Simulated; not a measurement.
## Elastic constants of Zn2SeS: input and output

These are results of an electronic-structure code, DFT PBE, scalar-relativistic, plane waves, PAW, not measurements.

Launched with:
```bash
dft run input.yaml --threads 2 --pin off --max-ram 6144MiB --backend cpu --events-out ev --progress --plain --runs-dir out
```

Input (bare energies are in eV):
```yaml
crystal:
  lattice:
    - [1.9752994683, 1.1404396797, 6.4582216713]
    - [-1.9752994683, 1.1404396797, 6.4582216713]
    - [0.0, -2.2808793595, 6.4582216713]
  atoms:
    - { symbol: Zn, position: [0.0038302058, 0.0038302058, 0.0038302058] }
    - { symbol: Zn, position: [0.4963615385, 0.4963615385, 0.4963615385] }
    - { symbol: Se, position: [0.6244513244, 0.6244513244, 0.6244513244] }
    - { symbol: S, position: [0.1253559312, 0.1253559312, 0.1253559312] }
basis:
  ecutwfc: 420
kpoints:
  mp_grid: { grid: [12, 12, 12] }
hamiltonian:
  xc: pbe
scf:
  occupations: { method: fixed }
output:
  forces: true
  stress: true
  eigenvalues: true
  polarization: {}
elastic:
  mode: relaxed_ion
  stencil: two_point
```

From the output:
```
--- Elastic constants: 3 strain directions × 2 members + reference (group order 6) ---
  dense FFT box of the reference and of every strained cell: 48×48×48
  strains applied: 11, 33, 23; error gains: componentwise 1.00 (the most a stress slope's error grows in a printed constant), spectral 1.41 (1 for all six strains in a standard setting)
  reference relaxed by the batch: 3 steps; max|allowed force component| 4.00e-4 eV/Å at the deck's positions, 1.36e-5 at the last accepted step, 1.36e-5 by the solve of record
  largest displacement 4.6e-5 Å; the constants are those of the deck's cell at these positions:
  atoms:
    - { symbol: Zn, position: [0.0038288427860753917, 0.0038288427860753917, 0.0038288427860753917] }
    - { symbol: Zn, position: [0.49636390818005394, 0.49636390818005394, 0.49636390818005394] }
    - { symbol: Se, position: [0.6244502324190395, 0.6244502324190395, 0.6244502324190395] }
    - { symbol: S, position: [0.12535601651483094, 0.12535601651483094, 0.12535601651483091] }
  C = ∂σ_k/∂η_j (tension-positive GPa; Voigt order 11 22 33 23 13 12):
       109.281     41.934     35.064    -10.479      0.000      0.000
        41.934    109.281     35.064     10.479      0.000      0.000
        35.062     35.062    118.124     -0.000      0.000      0.000
       -10.477     10.477     -0.000     26.054      0.000      0.000
         0.000     -0.000     -0.000     -0.000     26.054    -10.477
        -0.000      0.000     -0.000     -0.000    -10.479     33.673
  reference stress σ⁰ (GPa):      0.001      0.001      0.000      0.000      0.000     -0.000
  C* (energy form; C + prestress term) asymmetry max|C*_kj − C*_jk| = 3.473e-3 GPa — a small one proves nothing (zero by symmetry where the batch's group is 432, −43m or m−3m); a large one is finite-difference/SCF noise where every solve ...
  moduli (Voigt/Reuss/Hill, GPa): K = 62.31/62.31/62.31   G = 32.13/27.79/29.96   E = 77.47   ν = 0.293
  mechanically stable: yes (min eigenvalue of sym C = 18.71 GPa)
  e, the proper piezoelectric tensor (elastic.mode: relaxed_ion; C/m²; rows x y z; Voigt order 11 22 33 23 13 12):
      -0.00000    0.00000   -0.00000   -0.00000    0.02256   -0.03653
      -0.03653    0.03653    0.00000    0.02256    0.00000    0.00000
       0.03477    0.03477   -0.01485    0.00000    0.00000    0.00000
  ±, each entry's uncertainty from the finite density of the strings (C/m²), an estimate: the size of the correction for it that the entry includes:
       0.00000    0.00000    0.00000    0.00000    0.00149    0.00201
       0.00201    0.00201    0.00000    0.00149    0.00000    0.00000
       0.00855    0.00855    0.00036    0.00000    0.00000    0.00000
  the group's symmetry takes up to 7.8e-6 C/m² out of the measured responses: error of the strings' finite density and of the mesh across them, as far as it breaks the symmetry (raise kpoints.mp_grid and any string_points); the largest step ...
  strain η (Voigt 11):  stress-route row diagonal C_11 = 109.28 GPa, energy-path curvature d²(F+E_count+ΔE)/dδ²/Ω₀ = 109.39 GPa
         δ    σ_11 (GPa) F (eV) n_scf n_hpsi n_pw
    -2.000e-3      -0.2185      -13012.2207834      10  227350   1733   relax 5 steps, max|allowed force component| 2.83e-5 eV/Å
     2.000e-3       0.2186      -13012.2207838       8  195779   1740   relax 5 steps, max|allowed force component| 3.28e-5 eV/Å
  strain η (Voigt 33):  stress-route row diagonal C_33 = 118.12 GPa, energy-path curvature d²(F+E_count+ΔE)/dδ²/Ω₀ = 118.09 GPa
         δ    σ_33 (GPa) F (eV) n_scf n_hpsi n_pw
    -2.000e-3      -0.2371      -13012.2207742      10   90077   1733   relax 5 steps, max|allowed force component| 4.41e-5 eV/Å
     2.000e-3       0.2354      -13012.2207761       9   83227   1739   relax 5 steps, max|allowed force component| 2.68e-5 eV/Å
  strain η (Voigt 23):  stress-route row diagonal C_44 = 26.05 GPa, energy-path curvature d²(F+E_count+ΔE)/dδ²/Ω₀ = 26.10 GPa
         δ    σ_23 (GPa) F (eV) n_scf n_hpsi n_pw
    -2.000e-3      -0.0522      -13012.2208761      10  226740   1737   relax 5 steps, max|allowed force component| 1.79e-5 eV/Å
     2.000e-3       0.0520      -13012.2208754      10  226434   1736   relax 5 steps, max|allowed force component| 1.84e-5 eV/Å
--- Formal polarisation (Berry phase): one branch of a lattice of values; only differences between neighbouring runs are physical ---
  axis mesh electronic ionic p = total spread (rad) least overlap resolved gap  δp at fixed H ≤   (phases in cycles; p mod 2; gap in eV; gap and δp judge the states as solved, not the mesh's step, its ...
  b1    12×12×12        0.75453665    16.74565283    17.50018948      0.209239         0.8968        1.3519           5.5e-6
  b2    12×12×12        0.75453665    16.74565283    17.50018948      0.209239         0.8968        1.3519           5.5e-6
  b3    12×12×12        0.75453665    16.74565283    17.50018948      0.209239         0.8968        1.3519           5.5e-6
  quantum along a1:   0.15692714 e/Å² =   251.424992 µC/cm²
  quantum along a2:   0.15692714 e/Å² =   251.424992 µC/cm²
  quantum along a3:   0.15692714 e/Å² =   251.424992 µC/cm²
  P = (  0.00000000,  -0.00000000,   3.88425281) e/Å² = (    0.000000,    -0.000000,  6223.259098) µC/cm²  (mod the quanta)
```

The run took 18 min on 2 threads of Intel(R) Xeon(R) 6975P-C (Granite Rapids), on a shared host, peak memory 2 GiB.